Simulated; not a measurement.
GaCuTe$_{2}$ in the program, settings compared

Input:

```yaml
crystal:
  lattice:
    - [0.0, 6.048022, 0.0]
    - [6.048022, 0.0, 0.0]
    - [3.024011, 3.024011, -6.00867]
  atoms:
    - { symbol: Cu, position: [0.0, 0.0, 0.0] }
    - { symbol: Cu, position: [0.75, 0.25, 0.5] }
    - { symbol: Te, position: [0.375, 0.375, 0.75] }
    - { symbol: Te, position: [0.625, 0.125, 0.25] }
    - { symbol: Te, position: [0.875, 0.875, 0.75] }
    - { symbol: Te, position: [0.125, 0.625, 0.25] }
    - { symbol: Ga, position: [0.5, 0.5, 0.0] }
    - { symbol: Ga, position: [0.25, 0.75, 0.5] }
  symmetry: { tolerance: 0.0003 }
kpoints:
  mp_grid: { grid: [4, 4, 4], shift: [0, 0, 0] }
magnetization:
  spin_polarized: false
scf:
  occupations: { method: fermi_dirac }
hamiltonian:
  pseudopotentials: { kind: paw }
  xc: pbe
basis:
  ecutwfc: 420
output:
  forces: true
  stress: true
  eigenvalues: true
  write_density: true
  write_potential: true
  elf: true
  volumetric_format: npy
```

Run with:

```bash
dft run input.yaml --threads 1 --pin off --max-ram 2560MiB --backend cpu --events-out ev --progress --plain --runs-dir out
```

Origin of the cell: a database entry, scaled a little.

The smearing width isn't typed, so it takes its default of 0.1 eV.

Output of this run (shortened):

```
SCF iter   1: F=—  HF=-48738.323244 eV  Δρ=6.30e-4  dr2=9.65e-4  defer=7
SCF iter   2: F=—  HF=-48738.323543 eV  Δρ=4.50e-4  dr2=4.35e-4  defer=12
SCF iter   3: F=—  HF=-48738.323763 eV  Δρ=5.50e-4  dr2=4.16e-4  defer=12
SCF iter   4: F=—  HF=-48738.323691 eV  Δρ=2.50e-4  dr2=9.25e-5  defer=12
SCF iter   5: F=—  HF=-48738.323632 eV  Δρ=4.12e-5  dr2=5.58e-6  defer=12
SCF iter   6: F=—  HF=-48738.323634 eV  Δρ=2.13e-5  dr2=1.05e-6  defer=12
SCF iter   7: F=—  HF=-48738.323634 eV  Δρ=8.45e-6  dr2=1.87e-7  defer=12
SCF iter   8: F=-48738.323634 eV  HF=-48738.323634 eV  Δρ=2.64e-6  dr2=2.19e-8
SCF 1 converged in 8 iterations: F = -48738.323634 eV  dr2 = 2.19e-8
SCF converged after 8 iterations
Free energy (F): -48738.323634 eV
Harris-Foulkes:  -48738.323634 eV  (|F-HF|=2.78e-8)
Internal energy: -48738.318692 eV  (E = F + TS)
E sigma→0 (E₀):  -48738.321163 eV
Entropy (-TS):   -0.004942 eV (-0.618 meV/atom)
Fermi energy:    8.682293 eV
--- Per-component energies (eV) ---
  E_band       = -2208.611623
  E_kinetic    = 1554.266192
  E_local      = -21179.852412  (includes V_loc(G=0)·N_el)
  E_nonlocal   = 405.618818
  E_hartree    = 10523.683309
  E_xc         = -811.352953
  E_vxc        = -759.573752  (∫ρ·V_xc dr)
  E_paw        = -25969.585960  (= ΣΔE_a)
  E_vpaw       = -3276.444681  (= ΣTr[D̂ρ^β])
  E_aug_tail   = -0.000426  (compensation charges beyond the density's cutoff)
  E_ewald      = -13261.095259
  E_smearing   = -0.004942  (= −TS)
  Σ components = -48738.323634   (vs F -48738.323634, Δ=0.00e0)
--- Forces (eV/Å), atoms counted from 1 ---
  atom   1  Cu    -0.000000    -0.000000     0.000000
  atom   2  Cu    -0.000000    -0.000000     0.000000
  atom   3  Te    -0.649755     0.000000     0.000000
  atom   4  Te     0.000000     0.649755     0.000000
  atom   5  Te     0.649755     0.000000    -0.000000
  atom   6  Te     0.000000    -0.649755    -0.000000
  atom   7  Ga    -0.000000    -0.000000     0.000000
  atom   8  Ga    -0.000000    -0.000000     0.000000
  max |Σ_I F_I| component: 2.82e-16 eV/Å
--- Stress (GPa, compression-positive) ---
        1.778244       0.000000      -0.000000
        0.000000       1.778244      -0.000000
       -0.000000      -0.000000       1.628298
  P = ⅓ Tr σ = 1.7283 GPa (17.283 kbar)
```

The same input was run again with these changes:

1. `scf.initial_density.chi_scale` default → 0.3
2. `basis.ecutwfc` 420 → "600 eV"; `basis.xc_grid` default → 3
3. `scf.mixing.preconditioner` default → resta
4. `kpoints.mp_grid.shift` [0, 0, 0] → [0.5, 0.5, 0.5]

```tsv
run	end	SCF iterations	P (GPa)	max force component (eV/Å)	moment (μB)	ΔE(σ→0) (meV/atom)
base	converged	8	1.73	0.650	–	0
1	converged	11	1.73	0.650	–	0.00
2	converged	8	1.73	0.650	–	-1.85
3	converged	8	1.73	0.650	–	0.00
4	converged	8	1.73	0.654	–	-1.29
```

Energies are compared only where functional, datasets, charge and starting cell are the same.

Caveats of the base run: no moments, though an odd count or open d shells may carry them; no spin-orbit coupling, though heavy elements are present.

Run 4: the k mesh keeps only part of the crystal's symmetry.

The base run ran for 13 s of wall time on 1 CPU thread(s) of a shared host, from the program's own first density.
